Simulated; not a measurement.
Why doesn't this MnRh calculation finish?

The cell (2 atoms) is MnRh as an experimental structure (space group Pm-3m). Source: COD entry 1539007, which need not be the ambient phase.

Method: DFT, PBE, PAW, plane waves, scalar-relativistic.

```yaml
crystal:
  lattice:
    - [3.051, 0.0, 0.0]
    - [0.0, 3.051, 0.0]
    - [0.0, 0.0, 3.051]
  atoms:
    - { symbol: Rh, position: [0.5, 0.5, 0.5], spin: 1.0 }
    - { symbol: Mn, position: [0.0, 0.0, 0.0], spin: -4.5 }
magnetization:
  spin_polarized: true
hamiltonian:
  xc: pbe
  pseudopotentials: { kind: paw }
basis:
  ecutwfc: 420
kpoints:
  mp_grid: { grid: [9, 9, 9] }
scf:
  occupations: { method: fermi_dirac, width: 0.05 }
  lower_state_search: "off"
  max_iter: 10
output:
  forces: true
  stress: true
```

The starting density is a sum of atomic densities.

Only one magnetic start was run, with no search, so the state need not be the lowest.

Command:
```sh
dft run input.yaml --threads 2 --pin off --max-ram 5120MiB --backend cpu --events-out ev --progress --plain --runs-dir out
```

It took 1.1 s on 2 threads of Intel(R) Xeon(R) Platinum 8488C (Sapphire Rapids), with other jobs on the host, peak memory 0.33 GiB.

```csv
iteration,Harris–Foulkes energy + 10303 (eV),largest residual (eV),M (μB),absolute moment (μB)
1,0.4112,1.21e+01,-3.50,3.63
2,1.1428,1.22e+00,-3.95,4.04
3,1.1689,3.36e-01,-4.02,4.06
4,1.0959,2.20e-01,-4.06,4.10
5,1.0394,1.43e-01,-4.07,4.11
6,1.0088,9.30e-02,-4.08,4.12
7,0.9900,6.08e-02,-4.08,4.13
8,0.9783,3.98e-02,-4.08,4.14
9,0.9708,2.58e-02,-4.09,4.14
10,0.9661,1.72e-02,-4.09,4.14
```

The run ends with: did not converge after 10 iterations: magnetization_residual = 1.72e-2 (threshold 1.00e-7), under the density mixer `msr1`, which `scf.mixing.algorithm: auto` chose by the deck's other keys (type `scf.mixing.algorithm: msr1` to keep it) [...]

Question: Diagnose the failure and say what to change.

Answer: The run is cut off after 10 iterations, too early to settle (residual 1.2e+01 eV at the start, 1.7e-02 eV at the end). The test that isn't met at the end is that of the magnetisation (residual 1.72e-2 eV). The setting at fault is “iteration limit 10”: with the default settings (MSR1 mixing, preconditioner none) the same cell converges in 18 iterations, ferromagnetic, site moments Rh1 -0.51, Mn2 -3.49 μB, total -4.09 μB per cell, no gap on the k-mesh. The iteration limit is simply too low. Changes that cure it: iteration limit raised to 200 (18 iterations).
